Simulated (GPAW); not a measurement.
The system is Pt.

```
CELL_PARAMETERS angstrom
0.00000 1.96090 1.96090
1.96090 0.00000 1.96090
1.96090 1.96090 0.00000
ATOMIC_POSITIONS crystal
Pt 0.00000 0.00000 0.00000
```

* Program: GPAW 26.7.0
* Task: relaxation of cell and atoms
* Functional: PBEsol
* Dispersion: D3(BJ)
* Potentials or basis: PAW data sets generated in the run's folder for this functional
* Cutoff: 600 eV
* Basis: pw
* k mesh: 12 × 12 × 12
* Occupations: fermi-dirac, width 0.05 eV
* Spin: no spin polarisation

At the start: pressure -9.0 GPa; volume 15.08 Å³/atom.

Problem. How do energy, volume and symmetry change on relaxing?

Solution. Over 3 steps the energy falls by 13.5 meV/atom and the volume is 14.62 Å³/atom (-3.1 %); space group Fm-3m (No. 225, to 0.05 Å).

The path:
```csv
step,energy change (eV),largest force (eV/Å),pressure (GPa),volume (Å³)
1,0.0000,0.0000,-8.95,15.08
2,-0.0132,0.0000,1.52,14.54
3,-0.0135,0.0000,-0.08,14.62
```

Final structure:
```
Pt
1.0
     0.00000    1.94072    1.94072
     1.94072    0.00000    1.94072
     1.94072    1.94072    0.00000
Pt
1
Direct
  0.00000 0.00000 0.00000
```

Caveat: the real-space grid changes only in steps as the cell moves; pairwise dispersion overbinds metals, which lowers pressure and volume.

The PBEsol+D3(BJ) cell relaxation behind this took 34 s of wall time on one thread of Arm Neoverse V1. The host was shared with other jobs.
